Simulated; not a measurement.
# Cu2Se: stiffness from a series of strains

```
CELL_PARAMETERS angstrom
0.00000 2.92000 2.92000
2.92000 0.00000 2.92000
2.92000 2.92000 0.00000
ATOMIC_POSITIONS crystal
Cu 0.75000 0.75000 0.75000
Cu 0.50000 0.50000 0.50000
Se 0.00000 0.00000 0.00000
```

Atom numbers follow the list: Cu1, Cu2, Se3.

The cell comes from COD entry 9008064, which wasn't checked; take it as a given geometry. It is an old determination, and later ones may differ.

The calculation used DFT, LDA, all-electron LAPW, scalar-relativistic.

Numerical set-up: a Γ-centred 12×12×12 k mesh, Fermi–Dirac smearing of 0.05 eV, basis error target 0.5 meV/atom, no spin polarisation.

The strain is applied along the Cartesian axes of the cell as listed (γ is the engineering shear, twice εxy = εyz = εzx). Fractional coordinates are held (clamped ions).

σ is the change of stress from the unstrained cell, whose pressure is -10.07 GPa (positive in compression); in σ tension is positive, so slopes are stress–strain coefficients at that pressure. In a metal the k mesh adds noise.

Only quantities that a quadratic follows smoothly over the whole series are listed; rougher ones are left out.

```csv
γ,σxy (GPa)
-0.0200,-0.79
0.0000,0.00
0.0100,0.35
0.0200,0.68
```

(1) Fit the series and read off the stiffness at zero strain.

(2) One run, at γ = -0.0100, is withheld. Predict its row.

Answers

(1) Least-squares fits y = p0 + p1 x + p2 x² to the rows give σxy (GPa): p1 = 36.7, p2 = -130. So C44 (clamped ions) = 37 GPa.

(2) The fits give -0.38; the run gave -0.38.

Timing: 5 timed runs behind this (inputs of 3 atoms) took 1.8 to 2.2 min of wall time each (median 1.8 min), on one thread of Arm Neoverse V2 or Intel Xeon 6975P-C (Granite Rapids). Launch command: `dft run input.yaml --threads 1 --pin off --max-ram 4096MiB --backend cpu --events-out ev --progress --plain --runs-dir out`. The hosts were shared, so the times are rough. The program was a development build.
